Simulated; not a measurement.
# HfTc from LDA upwards

The starting cell is an entry of the Crystallography Open Database (1962):

```yaml
crystal:
  lattice:
    - [3.27000, 0.00000, 0.00000]
    - [0.00000, 3.27000, 0.00000]
    - [0.00000, 0.00000, 3.27000]
  atoms:
    - { symbol: Hf, position: [0.00000, 0.00000, 0.00000] }
    - { symbol: Tc, position: [0.50000, 0.50000, 0.50000] }
```

Atoms and cell were relaxed at zero pressure with plane-wave PAW DFT (one set of PAW datasets, made under PBE, for all functionals; 420 eV; 10×10×10 Γ-centred mesh, fermi-dirac occupations of width 0.100 eV; no spin polarisation, no spin-orbit coupling, no dispersion correction), keeping the symmetry (Pm-3m, No. 221).

Question: Which functional gives the smallest cell, and how wide is the spread?

Answer: The relaxed conventional cells:

```csv
functional,a (Å),volume (Å³/atom)
LDA,3.200,16.39
PBEsol,3.228,16.81
PBE,3.268,17.45
the entry,3.270,17.48
```

LDA gives the smallest volume and PBE the largest, 6.5 % more, the usual order, since LDA overbinds and PBE's gradient terms loosen the lattice. Against the entry's volume: LDA -6.3 %, PBEsol -3.8 %, PBE -0.2 %. No verdict is drawn from this: the entry is old or was flagged in a check, so the entry may be off as well as the functionals.

Caveats: each relaxation keeps the start's symmetry, so a distorted cell may lie lower; computed cells are at 0 K with fixed nuclei, while the entry holds thermal expansion, often some tenths of a per cent in volume and more in soft crystals.

Run times: 4 timed runs behind this (inputs of 2 atoms) took 6 to 10 s of wall time each, on 2 threads of Intel Xeon Platinum 8488C (Sapphire Rapids). Launch command: `dft run input.yaml --threads 2 --pin off --max-ram 5632MiB --backend cpu --events-out ev --progress --plain --runs-dir out`. The hosts were shared, so the times are rough. The program was a development build.
